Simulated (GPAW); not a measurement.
CdTe:

```
Te Cd
1.0
     0.00000    3.20500    3.20500
     3.20500    0.00000    3.20500
     3.20500    3.20500    0.00000
Te Cd
1 1
Direct
  0.75000 0.75000 0.75000
  0.00000 0.00000 0.00000
```

* Program: GPAW 26.7.0
* Task: relaxation of cell and atoms
* Functional: PBE
* Dispersion: D3(BJ)
* Potentials or basis: GPAW PAW data sets (gpaw-data 1.2.1)
* Cutoff: 600 eV
* Basis: pw
* k mesh: 7 × 7 × 7
* Occupations: fermi-dirac, width 0.05 eV
* Spin: no spin polarisation

At the start: pressure 1.8 GPa; volume 32.92 Å³/atom.

Q: Where does the relaxation end?

A: Over 3 steps the energy falls by 7.4 meV/atom and the volume is 34.22 Å³/atom (+3.9 %); space group F-43m (No. 216, to 0.05 Å).

Step by step:
```
step  energy change (eV)  largest force (eV/Å)  pressure (GPa)  volume (Å³)
   1              0.0000                0.0000            1.81        65.84
   2             -0.0053                0.0000            1.42        66.37
   3             -0.0148                0.0000            0.07        68.44
```

Final structure:
```xyz
2
Lattice="0.0000 3.2465 3.2465 3.2465 0.0000 3.2465 3.2465 3.2465 0.0000" Properties=species:S:1:pos:R:3 pbc="T T T"
Te    4.8698    4.8698    4.8698
Cd    0.0000    0.0000    0.0000
```

Caveat: the real-space grid changes only in steps as the cell moves.

Cost: the PBE+D3(BJ) cell relaxation behind this (2 atoms in its input) took 40 s on one thread of Arm Neoverse V2. The host was shared with other jobs.
